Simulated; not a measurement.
Deforming GaIr

```xyz
2
Lattice="3.0040 0.0000 0.0000 0.0000 3.0040 0.0000 0.0000 0.0000 3.0040" Properties=species:S:1:pos:R:3 pbc="T T T"
Ga    0.0000    0.0000    0.0000
Ir    1.5020    1.5020    1.5020
```

Atom numbers follow the list: Ga1, Ir2.

The cell comes from COD entry 1523837, which wasn't checked; take it as a given geometry.

No spin–orbit coupling, which matters for the heavy atoms here.

Level of theory: DFT, PBE, all-electron LAPW, scalar-relativistic.

The runs use a Γ-centred 12×12×12 k mesh, Fermi–Dirac smearing of 0.05 eV, basis error target 0.25 meV/atom, no spin polarisation.

The unchanged cell is at 12.95 GPa, so energy changes include a term −P ΔV where the volume moves.

In a metal, stresses and small energies carry noise from the k mesh.

x, y and z are the Cartesian axes of the cell as listed; fractional coordinates follow a strain, and an engineering shear is twice the off-diagonal strain component.

(1) With this change (equal xy, yz and zx engineering shear strains of -4 %), what becomes of the energy and stress?

(2) With this change (x and y strained by +1 %, z held), what becomes of the energy and stress?

(3) With this change (atom 2 (Ir) moved by (0.0000, 0.0000, 0.0800) Å), what becomes of the energy and stress and forces?

(4) What force constant does this one finite step give for Ir2 along its displacement (all its periodic images move with it)?

## Answers

(1) Energy change +23 meV/atom; stress change (xx, yy, zz, yz, xz, xy) 1.58, 1.58, 1.58, 4.86, 4.86, 4.86 GPa, compression positive.

(2) Energy change -17 meV/atom; stress change (xx, yy, zz, yz, xz, xy) -5.75, -5.75, -4.35, 0.00, 0.00, 0.00 GPa, compression positive.

(3) Energy change +11 meV/atom; stress change (xx, yy, zz, yz, xz, xy) 0.81, 0.81, 0.25, 0.00, 0.00, 0.00 GPa, compression positive; change of the force on Ir2 (0.000, 0.000, -0.561) eV/Å.

(4) k = −ΔF·u/|u|² = 7.02 eV/Å², so the force pulls the atom back.

Cost: 4 timed runs behind this (inputs of 2 atoms) needed 37 to 86 s of wall time each, on one thread of Intel Xeon 6975P-C (Granite Rapids), where recorded. Launch command: `dft run input.yaml --threads 1 --pin off --max-ram 2048MiB --backend cpu --events-out ev --progress --plain --runs-dir out`. Some hosts were shared with other jobs. The program was a development build.
